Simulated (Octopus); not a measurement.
Here is an Octopus 16.4 calculation.

File inp:

```
CalculationMode = gs
UnitsOutput = eV_Angstrom
PeriodicDimensions = 3
ExperimentalFeatures = yes
PseudopotentialSet = pseudodojo_pbe
%LatticeParameters
 1*angstrom | 1*angstrom | 1*angstrom
%
%LatticeVectors
 0 | 2.23455 | 2.23455
 2.23455 | 0 | 2.23455
 2.23455 | 2.23455 | 0
%
%ReducedCoordinates
 "Nb" | 0 | 0 | 0
 "C" | 0.5 | 0.5 | 0.5
%
%Spacing
 0.13167212*angstrom | 0.13167212*angstrom | 0.13167212*angstrom
%
DerivativesOrder = 8
%KPointsGrid
 10 | 10 | 10
%
KPointsUseSymmetries = yes
XCFunctional = gga_x_pbe + gga_c_pbe
SmearingFunction = fermi_dirac
Smearing = 0.05*eV
ExtraStates = 8
Eigensolver = chebyshev_filter
ConvRelDens = 3e-7
MaximumIter = 120
```

Potentials or basis: pseudodojo_pbe (PseudoDojo 0.5, PBE).

The run is started by

```console
$ OMP_NUM_THREADS=1 octopus > out.log
```

What does it give for the band gap on the k mesh?

None (metal or under the smearing width).

Time and hardware: the PBE single point behind this (2 atoms in its input) took 4.1 min (wall time) on one thread of Arm Neoverse V1. The host was shared with other jobs.
